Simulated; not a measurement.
# AgI (Iodargyrite) (P6_3mc): notebook

The runs below take AgI (Iodargyrite) through band structure, with PBE, LDA.

Everything below comes from runs of the program. Logs are shortened: lines on timing, memory, paths and dates and some standing lists are left out, and cuts for length are marked.

## Step 1: Starting point

The structure is hexagonal, space group P6_3mc (No. 186). Conventional cell: a = 4.590 Å, b = 4.590 Å, c = 7.520 Å, α = 90.00°, β = 90.00°, γ = 120.00°. I (site symmetry 3m) has 4 Ag at 2.78 to 2.82 Å as nearest neighbours. Ag (site symmetry 3m) has 4 I at 2.78 to 2.82 Å as nearest neighbours.

## Step 2: Band structure, PBE

Input file input.yaml:

```yaml
crystal:
  lattice:
    - [4.59, 0.0, 0.0]
    - [-2.295, 3.9750566034, 0.0]
    - [0.0, 0.0, 7.52]
  atoms:
    - { symbol: I, position: [0.3333333333, 0.6666666667, 0.5] }
    - { symbol: I, position: [0.6666666667, 0.3333333333, 0.0] }
    - { symbol: Ag, position: [0.3333333333, 0.6666666667, 0.13] }
    - { symbol: Ag, position: [0.6666666667, 0.3333333333, 0.63] }
kpoints:
  mp_grid: { grid: [7, 7, 4] }
  band_path:
    path:
      - [0.0, 0.0, 0.0]
      - [0.5, 0.0, 0.0]
      - [0.3333333333, 0.3333333333, 0.0]
      - [0.0, 0.0, 0.0]
      - [0.0, 0.0, 0.5]
      - [0.5, 0.0, 0.5]
      - [0.3333333333, 0.3333333333, 0.5]
      - [0.0, 0.0, 0.5]
    npoints: 6
scf:
  occupations: { method: fermi_dirac, width: 0.05 }
hamiltonian:
  xc: pbe
  pseudopotentials: { kind: all_electron, lapw: { basis_error: 0.002 } }
output:
  forces: true
  stress: true
  eigenvalues: true
```

Potentials or basis: all-electron LAPW, scalar-relativistic.

The run is started by

```
> dft run input.yaml --threads 2 --pin off --max-ram 6144MiB --backend cpu --events-out ev --progress --plain --runs-dir out
```

Log:

```text
Warning: RAYON_NUM_THREADS=2 ignored (pool sized by the plan → 2); use --threads N
LAPW: plane waves up to 7.867 Å⁻¹, error target 2.0e-3 eV per atom; small_component_spin mean_spin; Ag in spheres of 1.410 Å, 19 of its electrons in bands, Dirac shells []; I in spheres of 1.373 Å, 25 of its electrons in bands, Dirac shells [] (how accurate: hamiltonian.pseudopotentials.lapw.basis_error, Limitations)
Engine: dft, aarch64-unknown-linux-gnu
Pseudopotentials: kind: all_electron
Pseudopotential: I, LAPW, valence charge 25, lapw/all_electron/scalar/gaussian/I, Koelling and Harmon's equation, gaussian nucleus
Pseudopotential: Ag, LAPW, valence charge 19, lapw/all_electron/scalar/gaussian/Ag, Koelling and Harmon's equation, gaussian nucleus
Functional definition: PBE
  parameter kappa = 0.804
  parameter beta = 0.06672455060314922
  exchange = pbe_x(kappa = kappa, mu = beta*pi^2/3)
  correlation = pbe_c(beta = beta)
Crystal: 4 atoms, lattice volume = 137.206 Å³
Basis set: ecut = 235.82695912746865 eV, 1099 PW (Γ), exchange–correlation at level 2
Bands: 53, of which v1, the nominal top of the filled ones, is band 44 counted from 1 (43 counted from 0)
Symmetry: 12 space group operations
Space group: P63mc (ITA 186), of the structure as read, at distance tolerance 5.2e-5 Å
k-points: 24 of 196 (time reversal used)
Non-local potential: I, projectors of the file, none
Non-local potential: Ag, projectors of the file, none
Initial density: superposition of atomic densities (chi_scale 0.1, normalization cell, long waves kept (reshape's long-wave potential 0.00 eV rms))
Initial wavefunctions: plane waves of lowest kinetic energy (no species holds an atomic orbital)
Functional: x = pbe(κ = 0.804, μ = 0.2195149727645171), c = pbe(β = 0.06672455060314922)
iter 1 solved again at ethr=3.01e-4 eV; its pass at ethr=1.00e-1 eV (dr2=2.65e-1 eV) is discarded
SCF iter   1: F=—  HF=-676597.580755 eV  |F-HF|=—  |Δ(HF+E_count)|=         —  Δρ=1.12e-2  dr2=2.69e-1  ethr=3.01e-4  ⟨swp⟩=3.0  Hψ=8413  notcnv=0
preconditioner: auto → Resta (q_TF=auto, 2.534 Å⁻¹)  ε∞=4.8  [insulator: Δε(μ)=1.237 eV  Ē_g=9.705 eV  σ=0.050 eV  W_gap=1.00  n_scr=36 (ndim 8)  ℏωp=19.0 eV  f_vac=0.249  D(μ)=0.00/eV (n_scr^D=0)  ε∞_Penn≈4.8]
SCF iter   2: F=—  HF=-676597.437183 eV  |F-HF|=—  |Δ(HF+E_count)|=   1.44e-1  Δρ=5.14e-3  dr2=5.15e-2  ethr=3.01e-4  ⟨swp⟩=3.0  Hψ=3982  notcnv=0
SCF iter   3: F=—  HF=-676597.409900 eV  |F-HF|=—  |Δ(HF+E_count)|=   2.73e-2  Δρ=4.23e-3  dr2=3.78e-2  ethr=5.86e-5  ⟨swp⟩=2.1  Hψ=3651  notcnv=0
SCF iter   4: F=—  HF=-676597.407357 eV  |F-HF|=—  |Δ(HF+E_count)|=   2.54e-3  Δρ=1.50e-3  dr2=5.56e-3  ethr=4.30e-5  ⟨swp⟩=2.0  Hψ=3649  notcnv=0
iter 5 solved again at ethr=3.32e-7 eV; its pass at ethr=6.31e-6 eV (dr2=2.92e-4 eV) is discarded
SCF iter   5: F=—  HF=-676597.408418 eV  |F-HF|=—  |Δ(HF+E_count)|=   1.06e-3  Δρ=2.82e-4  dr2=2.92e-4  ethr=3.32e-7  ⟨swp⟩=2.0  Hψ=6369  notcnv=0
SCF iter   6: F=—  HF=-676597.408754 eV  |F-HF|=—  |Δ(HF+E_count)|=   3.36e-4  Δρ=1.09e-4  dr2=3.61e-5  ethr=3.32e-7  ⟨swp⟩=3.0  Hψ=3828  notcnv=0
SCF iter   7: F=—  HF=-676597.408860 eV  |F-HF|=—  |Δ(HF+E_count)|=   1.06e-4  Δρ=3.56e-5  dr2=4.22e-6  ethr=4.10e-8  ⟨swp⟩=3.0  Hψ=3954  notcnv=0
SCF iter   8: F=—  HF=-676597.408866 eV  |F-HF|=—  |Δ(HF+E_count)|=   6.53e-6  Δρ=1.40e-5  dr2=4.76e-7  ethr=4.80e-9  ⟨swp⟩=3.0  Hψ=4018  notcnv=0
SCF iter   9: F=-676597.408867 eV  HF=-676597.408867 eV  |F-HF|=8.96e-8  |Δ(HF+E_count)|=   9.09e-7  Δρ=4.42e-6  dr2=4.27e-8  ethr=5.40e-10  ⟨swp⟩=3.0  Hψ=3947  notcnv=0
SCF 1 converged in 9 iterations: F = -676597.408867 eV  dr2 = 4.27e-8
NSCF: frozen V_eff on 43 k-points
SCF converged after 9 iterations
Free energy (F): -676597.408867 eV
Harris-Foulkes:  -676597.408867 eV  (|F-HF|=8.96e-8)
Internal energy: -676597.408867 eV  (E = F + TS)
E sigma→0 (E₀):  -676597.408867 eV
Entropy (-TS):   -0.000000 eV (-0.000 meV/atom)
Fermi energy:    8.795688 eV
--- Per-component energies (eV) ---
  E_band       = -3502.233029
  E_kinetic    = 712387.086764
  E_xc         = -18015.423954
  E_electrostatic = -1370969.071677  (all electrons and nuclei)
  E_smearing   = -0.000000  (= −TS)
  E_closure    = 0.000000  (closes the sum)
  E_atoms      = -676587.926139  (free atoms, spherical and without spin; not in F)
  Σ components = -676597.408867   (vs F -676597.408867, Δ=0.00e0)
  Basis errors (estimates in eV, not in F): energy 8.1e-4 per atom: plane waves 7.8e-4 (4.6e-4 summed), levels above the bands 1.5e-68, relativity 5.1e-8, radial functions 3.1e-5, core shells 9.6e-7; eigenvalues (radial functions only) 1.3e-6; not estimated: angular momenta, meshes, grids; target (lapw.basis_error) 2.0e-3; muffin-tin radii Ag 1.410 Å, I 1.373 Å
--- Forces (eV/Å), atoms counted from 1 ---
  atom   1  I      0.00000000     0.00000000     0.08238648
  atom   2  I      0.00000000    -0.00000000     0.08238648
  atom   3  Ag    -0.00000000     0.00000000    -0.08238922
  atom   4  Ag     0.00000000    -0.00000000    -0.08238922
  max |Σ_I F_I| component: 5.47e-6 eV/Å
--- Stress (GPa, compression-positive) ---
        1.630874       0.000000      -0.000000
       -0.000000       1.630874       0.000000
       -0.000000       0.000000       2.254278
  P = ⅓ Tr σ = 1.8387 GPa (18.387 kbar)
--- Band table (eV; the first three rows and the last of 24) ---
  k-point 0: bands = ["-166.9466", "-166.9466", "-113.9421", "-113.9421", "-113.9359", "-113.9359", "-113.9359", "-113.9359", "-82.4718", "-82.4718", "-45.9909", "-45.9907", "-45.9839", "-45.9839", "-45.9839", "-45.9839", "-36.7351", "-36.7348", "-36.7308", "-36.7308", "-36.7308", "-36.7308", "-36.7255", "-36.7255", "-36.7255", "-36.7255", "-4.7195", "-4.4247", "3.8434", "3.9102", "3.9193", "3.9193", "4.0823", "4.0823", "4.9751", "4.9751", "5.0632", "5.0632", "5.1453", "7.3285", "7.3285", "8.0402", "8.0745", "8.0745", "9.4507", "10.7708", "13.8635", "13.8635", "14.0007", "14.7873", "14.7873", "15.4459", "16.7959"]
  k-point 1: bands = ["-166.9466", "-166.9466", "-113.9421", "-113.9421", "-113.9359", "-113.9359", "-113.9359", "-113.9359", "-82.4718", "-82.4718", "-45.9908", "-45.9907", "-45.9839", "-45.9839", "-45.9839", "-45.9839", "-36.7350", "-36.7348", "-36.7309", "-36.7309", "-36.7308", "-36.7308", "-36.7255", "-36.7255", "-36.7255", "-36.7255", "-4.6781", "-4.4697", "3.8083", "3.8213", "3.9377", "3.9377", "4.0520", "4.0520", "4.9920", "4.9920", "5.0553", "5.0553", "5.5330", "7.3750", "7.4321", "7.4321", "7.9588", "7.9588", "10.1187", "10.8147", "13.6596", "13.9344", "13.9344", "14.5619", "14.5619", "14.7703", "16.9314"]
  k-point 2: bands = ["-166.9466", "-166.9466", "-113.9421", "-113.9421", "-113.9359", "-113.9359", "-113.9359", "-113.9359", "-82.4718", "-82.4718", "-45.9908", "-45.9908", "-45.9839", "-45.9839", "-45.9839", "-45.9839", "-36.7349", "-36.7349", "-36.7309", "-36.7309", "-36.7309", "-36.7309", "-36.7255", "-36.7255", "-36.7255", "-36.7255", "-4.5757", "-4.5757", "3.7654", "3.7654", "3.9891", "3.9891", "3.9891", "3.9891", "5.0281", "5.0281", "5.0281", "5.0281", "6.3846", "6.3846", "7.6895", "7.6895", "7.6895", "7.6895", "10.7661", "10.7661", "13.7552", "13.7552", "14.1805", "14.1805", "14.1805", "14.1805", "17.3668"]
  k-point 23: bands = ["-166.9466", "-166.9466", "-113.9421", "-113.9421", "-113.9359", "-113.9359", "-113.9359", "-113.9359", "-82.4718", "-82.4718", "-45.9908", "-45.9908", "-45.9840", "-45.9840", "-45.9839", "-45.9839", "-36.7349", "-36.7349", "-36.7310", "-36.7310", "-36.7308", "-36.7308", "-36.7255", "-36.7255", "-36.7255", "-36.7255", "-4.3628", "-4.3628", "3.8228", "3.8228", "4.0696", "4.0696", "4.2953", "4.2953", "4.9963", "4.9963", "5.1876", "5.1876", "5.3751", "5.3751", "6.2690", "6.2690", "6.9425", "6.9425", "11.9699", "11.9699", "13.6396", "13.6396", "14.1227", "14.1227", "15.7210", "15.7210", "17.2393"]
```

Run time: 48 s. Hardware: 2 threads of Arm Neoverse V2, shared host; peak memory 0.47 GiB.

What came out:

- Free energy: -676597.4089 eV
- Pressure: 1.8 GPa
- Largest force: 0.082 eV/Å
- Band gap on the k mesh: 1.38 eV, direct
- Band gap along the path: 1.38 eV, direct

Forces in eV/Å, atoms in the order of the input:
```
I    0.000  0.000  0.082
I    0.000  0.000  0.082
Ag   0.000  0.000 -0.082
Ag   0.000  0.000 -0.082
```

Stress tensor (GPa, compression positive):
```
1.63 0.00 0.00
0.00 1.63 0.00
0.00 0.00 2.25
```

Levels at the corners of the path, in eV from the valence-band top:
| point | band 41 | band 42 | band 43 | band 44 | band 45 | band 46 | band 47 | band 48 |
| --- | --- | --- | --- | --- | --- | --- | --- | --- |
| Γ | -0.75 | -0.03 | 0.00 | 0.00 | 1.38 | 2.70 | 5.79 | 5.79 |
| M | -2.18 | -1.79 | -1.04 | -0.67 | 3.34 | 3.62 | 4.82 | 5.90 |
| K | -2.55 | -1.52 | -1.52 | -1.25 | 4.35 | 4.52 | 4.52 | 6.80 |
| Γ | -0.75 | -0.03 | 0.00 | 0.00 | 1.38 | 2.70 | 5.79 | 5.79 |
| A | -0.39 | -0.39 | -0.39 | -0.39 | 2.69 | 2.69 | 5.68 | 5.68 |
| L | -1.23 | -1.23 | -1.22 | -1.22 | 3.25 | 3.25 | 4.92 | 4.92 |
| H | -1.90 | -1.90 | -1.13 | -1.13 | 3.93 | 3.93 | 5.67 | 5.67 |
| A | -0.39 | -0.39 | -0.39 | -0.39 | 2.69 | 2.69 | 5.68 | 5.68 |

Caveat: spin-orbit coupling is left out, which moves the levels of the heavy elements. As with any semilocal functional, this PBE gap is likely too small.

## Step 3: Band structure, LDA

input.yaml: that of step 2 with these lines changed.

```diff
@@ -26,3 +26,3 @@
 hamiltonian:
-  xc: pbe
+  xc: lda
   pseudopotentials: { kind: all_electron, lapw: { basis_error: 0.002 } }
```

Potentials or basis: all-electron LAPW, scalar-relativistic.

The run is started by

```
> dft run input.yaml --threads 2 --pin off --max-ram 6144MiB --backend cpu --events-out ev --progress --plain --runs-dir out
```

Wall time 46 s (2 threads of Arm Neoverse V2, shared host); peak memory 0.47 GiB.

The run converged. Its results:

```yaml
Free_energy: -676018.6147 eV
Pressure: -2.4 GPa
Largest_force: 0.077 eV/Å
Band_gap_on_the_k_mesh: 1.09 eV, direct
Band_gap_along_the_path: 1.09 eV, direct
```

Forces on the atoms (eV/Å):
```
I    0.000  0.000  0.077
I    0.000  0.000  0.077
Ag   0.000  0.000 -0.077
Ag   0.000  0.000 -0.077
```

Stress tensor (GPa, compression positive):
```
-2.51  0.00  0.00
 0.00 -2.51  0.00
 0.00  0.00 -2.13
```

Levels at the corners of the path, in eV from the valence-band top:
```tsv
point	band 40	band 41	band 42	band 43	band 44	band 45	band 46	band 47	band 48	band 49
Γ	-0.76	-0.76	-0.04	0.00	0.00	1.09	2.48	5.67	5.67	5.81
M	-2.62	-2.23	-1.81	-1.07	-0.68	3.15	3.45	4.64	5.70	6.10
K	-2.63	-2.60	-1.55	-1.55	-1.28	4.16	4.38	4.38	6.57	6.67
Γ	-0.76	-0.76	-0.04	0.00	0.00	1.09	2.48	5.67	5.67	5.81
A	-1.75	-0.39	-0.39	-0.39	-0.39	2.46	2.46	5.49	5.49	5.99
L	-2.83	-1.26	-1.26	-1.24	-1.24	3.05	3.05	4.77	4.77	7.13
H	-2.79	-1.94	-1.94	-1.14	-1.14	3.76	3.76	5.48	5.48	5.80
A	-1.75	-0.39	-0.39	-0.39	-0.39	2.46	2.46	5.49	5.49	5.99
```

Caveat: spin-orbit coupling is left out, which moves the levels of the heavy elements.
